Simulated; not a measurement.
# K2Te and its substituted relatives

Theory: DFT PBE, scalar-relativistic, plane waves, PAW. (420 eV cutoff, 6×6×6 k-mesh, Gaussian smearing of 0.02 eV, no spin polarisation)

Starting point, cell and atoms relaxed:

```yaml
crystal:
  lattice:
    - [0.00000, 4.11556, 4.11556]
    - [4.11556, 0.00000, 4.11556]
    - [4.11556, 4.11556, 0.00000]
  atoms:
    - { symbol: K, position: [0.75000, 0.75000, 0.75000] }
    - { symbol: K, position: [0.25000, 0.25000, 0.25000] }
    - { symbol: Te, position: [0.00000, 0.00000, 0.00000] }
```

Each substitution replaces an element on all its sites; cell and atoms are then relaxed within the symmetry of the start. The crystals needn't be the stable forms of their compositions. Lengths are those of the primitive cell. Mesh and smearing follow each crystal's size and gap, and all runs are without spin polarisation.

Spin-orbit coupling is left out, which matters for the bands and energies of heavy elements.

Problem. Give the relaxed structure after K→Na.

Solution.
```yaml
crystal:
  lattice:
    - [0.00000, 3.66395, 3.66395]
    - [3.66395, 0.00000, 3.66395]
    - [3.66395, 3.66395, 0.00000]
  atoms:
    - { symbol: Na, position: [0.75000, 0.75000, 0.75000] }
    - { symbol: Na, position: [0.25000, 0.25000, 0.25000] }
    - { symbol: Te, position: [0.00000, 0.00000, 0.00000] }
```
Symmetry: Fm-3m, No. 225, cubic system. Conventional cell: a = 7.328 Å, b = 7.328 Å, c = 7.328 Å, α = 90.00°, β = 90.00°, γ = 90.00°. Na (site symmetry -43m) has 4 Te at 3.17 Å as nearest neighbours. Around Te (site symmetry m-3m) lie 8 Na at 3.17 Å.

Problem. Give the relaxed structure after Te→S.

Solution.
```yaml
crystal:
  lattice:
    - [0.00000, 3.73178, 3.73178]
    - [3.73178, 0.00000, 3.73178]
    - [3.73178, 3.73178, 0.00000]
  atoms:
    - { symbol: K, position: [0.75000, 0.75000, 0.75000] }
    - { symbol: K, position: [0.25000, 0.25000, 0.25000] }
    - { symbol: S, position: [0.00000, 0.00000, 0.00000] }
```
The structure is cubic, space group Fm-3m (No. 225). Conventional cell: a = 7.464 Å, b = 7.464 Å, c = 7.464 Å, α = 90.00°, β = 90.00°, γ = 90.00°. K (site symmetry -43m) is surrounded by 4 S at 3.23 Å. Around S (site symmetry m-3m) lie 8 K at 3.23 Å.

Cost: 7 runs of about 1.5 core-minutes in all, on Arm Neoverse N1 (shared hosts).